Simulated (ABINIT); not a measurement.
# GaAs (Imm2) in ABINIT: notebook

Runs on GaAs. Level: PBE0. Tasks: single point.

Everything below comes from runs of ABINIT 10.8.3 (patched build). Logs are shortened: lines on timing, memory, paths and dates and some standing lists are left out, and cuts for length are marked. The log counts tension as positive stress, the text compression.

## Step 1: The crystal as given

Symmetry: Imm2, No. 44, orthorhombic system. Conventional cell: a = 4.956 Å, b = 5.263 Å, c = 2.970 Å, α = 90.00°, β = 90.00°, γ = 90.00°. Around As (site symmetry mm2) lie 4 Ga at 2.67 to 2.69 Å and 2 As at 2.97 Å. Ga (site symmetry mm2) is surrounded by 4 As at 2.67 to 2.69 Å and 2 Ga at 2.97 Å.

Measurements of this composition are mostly on another form, of space group No. 216.

## Step 2: Single point, PBE0

run.abi reads:

```
# Pseudopotentials
pp_dirpath "./"
pseudos "As_ONCV_PBE-1.2.upf, Ga_ONCV_PBE-1.2.upf"

# Structure
acell 3*1.0 Angstrom
rprim
    -2.4780500000     2.6317040000     1.4848330000
     2.4780500000    -2.6317040000     1.4848330000
     2.4780500000     2.6317040000    -1.4848330000
ntypat 2
znucl 33 31
natom 2
typat 1 2
xred
     0.9524160000     0.9524160000     0.0000000000
     0.6020630000     0.1020630000     0.5000000000
chkprim 0
chksymtnons 0
tolsym 1.0e-6

# Plane-wave basis
ecut 46.0

# k points
kptopt 1
ngkpt 3 3 3
nshiftk 1
shiftk 0.0 0.0 0.0

# Exchange and correlation
ixc 41
hyb_mixing 0.25

# Bands and occupations
nband 13
occopt 3
tsmear 0.00183747

# SCF cycle
nstep 60
toldfe 1.0e-7

# Output
iomode 3
prtwf 0
prtden 0
prteig 0
prtebands 0
enunit 1
```

Potentials or basis: SG15 NC PBE v1.2.

Command:

```sh
$ mpirun --bind-to none -np 4 abinit run.abi > log 2>&1
```

run.abo:

```text
.Version 10.8.3 of ABINIT
 Symmetries : space group Im m 2 (# 44); Bravais oI (body-center ortho.)
================================================================================
 Values of the parameters that define the memory need of the present run
     intxc =       0    ionmov =       0      iscf =       7    lmnmax =       6
     lnmax =       6     mgfft =      48  mpssoang =       3    mqgrid =    3001
     natom =       2  nloc_mem =       1    nspden =       1   nspinor =       1
    nsppol =       1      nsym =       4    n1xccc =       0    ntypat =       2
    occopt =       3   xclevel =       2
       mpw =        3929          nfft =      110592          nkpt =           8
================================================================================
================================================================================

--------------------------------------------------------------------------------
------------- Echo of variables that govern the present computation ------------
--------------------------------------------------------------------------------
 -outvars: echo values of preprocessed input variables --------
            acell      1.8897261259E+00  1.8897261259E+00  1.8897261259E+00 Bohr
              amu      7.49215900E+01  6.97230000E+01
          chkprim           0
      chksymtnons           0
             ecut      4.60000000E+01 Hartree
           enunit           1
   hyb_mixing          2.5000000000E-01
              ixc          41
         kptrlatt        3    0    0      0    3    0      0    0    3
          kptrlen      1.68355663E+01
            natom           2
            nband          13
          nbandhf          13
            ngfft          48      48      48
             nkpt           8
           nkpthf          27
            nstep          60
             nsym           4
           ntypat           2
           occopt           3
           prtden           0
        prtebands           0
           prteig           0
            prtwf           0
            rprim     -2.4780500000E+00  2.6317040000E+00  1.4848330000E+00
                       2.4780500000E+00 -2.6317040000E+00  1.4848330000E+00
                       2.4780500000E+00  2.6317040000E+00 -1.4848330000E+00
          spgroup          44
           toldfe      1.00000000E-07 Hartree
           tolsym      1.00000000E-06
           tsmear      1.83747000E-03 Hartree
            typat      1  2
          usefock           1
           xangst      2.0057049730E-16 -4.2558552344E-17  2.8283574131E+00
                       9.7442480993E-17  2.6317040000E+00  3.0309302096E-01
            xcart      3.7902330883E-16 -8.0424008244E-17  5.3448208969E+00
                       1.8413960210E-16  4.9731998045E+00  5.7276280028E-01
             xred      9.5241600000E-01  9.5241600000E-01  6.7852060116E-17
                       6.0206300000E-01  1.0206300000E-01  5.0000000000E-01
            znucl       33.00000   31.00000

================================================================================

 chkinp: Checking input parameters for consistency.

================================================================================
== DATASET  1 ==================================================================

--- !DatasetInfo
iteration_state: {dtset: 1, }
dimensions: {natom: 2, nkpt: 8, mband: 13, nsppol: 1, nspinor: 1, nspden: 1, mpw: 3929, }
cutoff_energies: {ecut:  46.0, pawecutdg:  -1.0, }
electrons: {nelect:   1.80000000E+01, charge:   0.00000000E+00, occopt:   3.00000000E+00, tsmear:   1.83747000E-03, }
meta: {optdriver: 0, ionmov: 0, optcell: 0, iscf: 7, paral_kgb: 0, }
...

 Exchange-correlation functional for the present dataset will be:
  PBE0 with alpha=0.25

 Real(R)+Recip(G) space primitive vectors, cartesian coordinates (Bohr,Bohr^-1):
 R(1)= -4.6828358  4.9731998  2.8059277  G(1)=  0.0000000  0.1005389  0.1781942
 R(2)=  4.6828358 -4.9731998  2.8059277  G(2)=  0.1067729  0.0000000  0.1781942
 R(3)=  4.6828358  4.9731998 -2.8059277  G(3)=  0.1067729  0.1005389  0.0000000
 Unit cell volume ucvol=  2.6138539E+02 bohr^3
 Angles (23,13,12)=  1.01290456E+02  9.53338126E+01  1.35337444E+02 degrees

 getcut: wavevector=  0.0000  0.0000  0.0000  ngfft=  48  48  48
         ecut(hartree)=     46.000   => boxcut(ratio)=   2.12910

--- Pseudopotential description ------------------------------------------------
- pspini: atom type   1  psp file is ./As_ONCV_PBE-1.2.upf
12 -101130 2 -1 602                           pspcod,pspxc,lmax,lloc,mmax
     nproj     2     2     2

- pspini: atom type   2  psp file is ./Ga_ONCV_PBE-1.2.upf
12 -101130 2 -1 602                           pspcod,pspxc,lmax,lloc,mmax
     nproj     2     2     2

   5.81415264E+02                                ecore*ucvol(ha*bohr**3)
--------------------------------------------------------------------------------

================================================================================

--- !BeginCycle
iteration_state: {dtset: 1, }
solver: {iscf: 7, nstep: 60, nline: 4, wfoptalg: 0, }
tolerances: {toldfe: 1.00E-07, }
...

     iter   Etot(hartree)      deltaE(h)  residm     vres2
 ETOT  1  -67.403004885426    -6.740E+01 3.028E-01 3.627E+03
 ETOT  2  -71.150763733642    -3.748E+00 4.479E-02 3.490E+03
 ETOT  3  -71.473144119109    -3.224E-01 1.251E-03 9.644E+02
 ETOT  4  -71.536124005603    -6.298E-02 4.446E-04 2.244E+02
 ETOT  5  -71.550613589552    -1.449E-02 1.028E-04 9.734E+01
 ETOT  6  -71.551797794634    -1.184E-03 4.432E-05 1.273E+02
 ETOT  7  -71.558822765515    -7.025E-03 1.552E-04 1.703E+01
 ETOT  8  -71.560124135433    -1.301E-03 1.350E-04 4.053E+00
 ETOT  9  -71.560415713622    -2.916E-04 2.759E-05 6.972E-01
 ETOT 10  -71.560489085734    -7.337E-05 6.010E-05 1.613E-02
 ETOT 11  -71.560496686833    -7.601E-06 1.647E-05 2.841E-03
 ETOT 12  -71.560497166214    -4.794E-07 1.784E-05 4.719E-04
 ETOT 13  -71.560497192904    -2.669E-08 7.765E-06 1.363E-04
 ETOT 14  -71.560497203389    -1.049E-08 6.346E-06 1.500E-06

 At SCF step   14, etot is converged :
  for the second time, diff in etot=  1.049E-08 < toldfe=  1.000E-07

 Cartesian components of stress tensor (hartree/bohr^3)
  sigma(1 1)=  1.91771776E-04  sigma(3 2)=  0.00000000E+00
  sigma(2 2)=  5.29277750E-05  sigma(3 1)=  0.00000000E+00
  sigma(3 3)=  3.18595385E-04  sigma(2 1)=  0.00000000E+00

--- !ResultsGS
iteration_state: {dtset: 1, }
comment   : Summary of ground state results
lattice_vectors:
- [ -4.6828358,   4.9731998,   2.8059277, ]
- [  4.6828358,  -4.9731998,   2.8059277, ]
- [  4.6828358,   4.9731998,  -2.8059277, ]
lattice_lengths: [   7.38477,    7.38477,    7.38477, ]
lattice_angles: [101.290,  95.334, 135.337, ] # degrees, (23, 13, 12)
lattice_volume:   2.6138539E+02
convergence: {deltae: -1.049E-08, res2:  1.500E-06, residm:  6.346E-06, diffor: null, }
etotal    :  -7.15604972E+01
entropy   :   0.00000000E+00
fermie    :   2.27657757E-01
cartesian_stress_tensor: # hartree/bohr^3
- [  1.91771776E-04,   0.00000000E+00,   0.00000000E+00, ]
- [  0.00000000E+00,   5.29277750E-05,   0.00000000E+00, ]
- [  0.00000000E+00,   0.00000000E+00,   3.18595385E-04, ]
pressure_GPa:  -5.5242E+00
xred      :
- [  9.5242E-01,   9.5242E-01,   6.7852E-17, As]
- [  6.0206E-01,   1.0206E-01,   5.0000E-01, Ga]
cartesian_forces: # hartree/bohr
- [ -1.64565279E-21,  -1.32778532E-21,  -5.26560003E-04, ]
- [  1.64565279E-21,   1.32778532E-21,   5.26560003E-04, ]
force_length_stats: {min:   5.26560003E-04, max:   5.26560003E-04, mean:   5.26560003E-04, }
...

 Integrated electronic density in atomic spheres:
 ------------------------------------------------
 Atom  Sphere_radius  Integrated_density
    1        2.00000          2.32492854
    2        2.00000         10.73510341
================================================================================

 ----iterations are completed or convergence reached----

 Mean square residual over all n,k,spin=   61.083E-09; max=  63.461E-07
 reduced coordinates (array xred) for    2 atoms
       0.952416000000      0.952416000000      0.000000000000
       0.602063000000      0.102063000000      0.500000000000
 rms dE/dt=  1.4775E-03; max dE/dt=  1.4792E-03; dE/dt below (all hartree)
    1       0.001475728710      0.001475728710     -0.001475728710
    2      -0.001479249898     -0.001479249898      0.001479249898

 cartesian coordinates (angstrom) at end:
    1      0.00000000000000    -0.00000000000000     2.82835741305600
    2      0.00000000000000     2.63170400000000     0.30309302095800

 cartesian forces (hartree/bohr) at end:
    1     -0.00000000000000    -0.00000000000000    -0.00052656000276
    2      0.00000000000000     0.00000000000000     0.00052656000276
 frms,max,avg= 3.0400956E-04 5.2656000E-04   0.000E+00  0.000E+00  6.275E-07 h/b

 cartesian forces (eV/Angstrom) at end:
    1     -0.00000000000000    -0.00000000000000    -0.02707680401068
    2      0.00000000000000     0.00000000000000     0.02707680401068
 frms,max,avg= 1.5632800E-02 2.7076804E-02   0.000E+00  0.000E+00  3.227E-05 e/A
 length scales=  1.889726125908  1.889726125908  1.889726125908 bohr
              =  1.000000000000  1.000000000000  1.000000000000 angstroms
 Fermi (or HOMO) energy (eV) =   6.19488   Average Vxc (eV)=  -8.14446
 Eigenvalues (   eV  ) for nkpt=   8  k points:
 kpt#   1, nband= 13, wtk=  0.03704, kpt=  0.0000  0.0000  0.0000 (reduced coord)
 -10.95752  -10.76392  -10.76365  -10.73352  -10.72313   -9.55253    2.42742    2.90876
   3.20366   10.86075   11.63116   14.71763   15.77946
 prteigrs : prtvol=0 or 1, do not print more k-points.

--- !EnergyTerms
iteration_state     : {dtset: 1, }
comment             : Components of total free energy in Hartree
kinetic             :  6.23520968091311E+01
hartree             :  2.34309056152962E+01
xc                  : -8.10564203546011E+00
Ewald energy        : -5.06552829755367E+01
psp_core            :  2.22436021945270E+00
local_psp           : -5.76775328452133E+01
non_local_psp+x     : -4.31290246170802E+01
internal            : -7.15601198294103E+01
'-kT*entropy'       : -3.77373978951693E-04
total_energy        : -7.15604972033893E+01
...

--- !EnergyTermsDC
iteration_state     : {dtset: 1, }
comment             : '"Double-counting" decomposition of free energy'
band_energy         : -4.12434579513823E+00
Ewald energy        : -5.06552829755367E+01
psp_core            :  2.22436021945270E+00
xc_dc               : -1.90049901341602E+01
internal            : -7.15602586853824E+01
'-kT*entropy'       : -3.77373978951693E-04
total_energy_dc     : -7.15606360593614E+01
...

 Cartesian components of stress tensor (hartree/bohr^3)
  sigma(1 1)=  1.91771776E-04  sigma(3 2)=  0.00000000E+00
  sigma(2 2)=  5.29277750E-05  sigma(3 1)=  0.00000000E+00
  sigma(3 3)=  3.18595385E-04  sigma(2 1)=  0.00000000E+00

-Cartesian components of stress tensor (GPa)         [Pressure= -5.5242E+00 GPa]
- sigma(1 1)=  5.64212044E+00  sigma(3 2)=  0.00000000E+00
- sigma(2 2)=  1.55718890E+00  sigma(3 1)=  0.00000000E+00
- sigma(3 3)=  9.37339983E+00  sigma(2 1)=  0.00000000E+00

== END DATASET(S) ==============================================================
================================================================================

 -outvars: echo values of variables after computation  --------
            acell      1.8897261259E+00  1.8897261259E+00  1.8897261259E+00 Bohr
           etotal     -7.1560497203E+01
            fcart     -1.6456527923E-21 -1.3277853209E-21 -5.2656000276E-04
                       1.6456527923E-21  1.3277853209E-21  5.2656000276E-04
            rprim     -2.4780500000E+00  2.6317040000E+00  1.4848330000E+00
                       2.4780500000E+00 -2.6317040000E+00  1.4848330000E+00
                       2.4780500000E+00  2.6317040000E+00 -1.4848330000E+00
           strten      1.9177177600E-04  5.2927774990E-05  3.1859538469E-04
                       0.0000000000E+00  0.0000000000E+00  0.0000000000E+00
           xangst      2.0057049730E-16 -4.2558552344E-17  2.8283574131E+00
                       9.7442480993E-17  2.6317040000E+00  3.0309302096E-01
             xred      9.5241600000E-01  9.5241600000E-01  6.7852060116E-17
                       6.0206300000E-01  1.0206300000E-01  5.0000000000E-01
 Calculation completed.
```

Run time: 14 min. Hardware: 4 MPI ranks of Arm Neoverse N1, shared host; peak memory 0.44 GiB.

Results:

```
Free energy                                           : -1947.2603 eV
Largest force                                         : 0.027 eV/Å
Band gap on the k mesh                                : none (metal or under the smearing width)
Valence electrons inside the program's atomic spheres : As 2.32; Ga 10.74
```

Forces in eV/Å, atoms in the order of the input:
```
As   0.000  0.000 -0.027
Ga   0.000  0.000  0.027
```

Caveat: the k mesh is coarse (spacing up to 0.82 Å⁻¹), so the values aren't converged, least of all with exact exchange; exact exchange is summed on a coarse mesh, which widens gaps by tenths of an eV; the cutoff is too short for stress, so the log's stress isn't used; the potentials were made for another functional, which shifts forces and pressure.

## Step 3: Single point, PBE0

run.abi: that of step 2 with these lines changed.

```diff
@@ -32,3 +32,3 @@
 ixc 41
-hyb_mixing 0.25
+hyb_mixing 0.05
```

Potentials or basis: SG15 NC PBE v1.2.

Command:

```sh
$ mpirun --bind-to none -np 4 abinit run.abi > log 2>&1
```

Wall time 8.8 min (4 MPI ranks of Arm Neoverse N1, shared host); peak memory 0.44 GiB.

It converged, with:

```yaml
Free_energy: -1956.7211 eV
Largest_force: 0.008 eV/Å
Band_gap_on_the_k_mesh: none (metal or under the smearing width)
Valence_electrons_inside_the_program's_atomic_spheres: As 2.34; Ga 10.75
```

Forces in eV/Å, atoms in the order of the input:
```
As   0.000  0.000  0.008
Ga   0.000  0.000 -0.008
```

Levels at points of the mesh, in eV from the Fermi level:
| k point | band 7 | band 8 | band 9 | band 10 | band 11 | band 12 |
| --- | --- | --- | --- | --- | --- | --- |
| (0.00, 0.00, 0.00) | -3.33 | -2.57 | -2.23 | 4.00 | 4.54 | 7.67 |

Caveat: the k mesh is coarse (spacing up to 0.82 Å⁻¹), so the values aren't converged, least of all with exact exchange; exact exchange is summed on a coarse mesh, which widens gaps by tenths of an eV; the cutoff is too short for stress, so the log's stress isn't used; the potentials were made for another functional, which shifts forces and pressure.
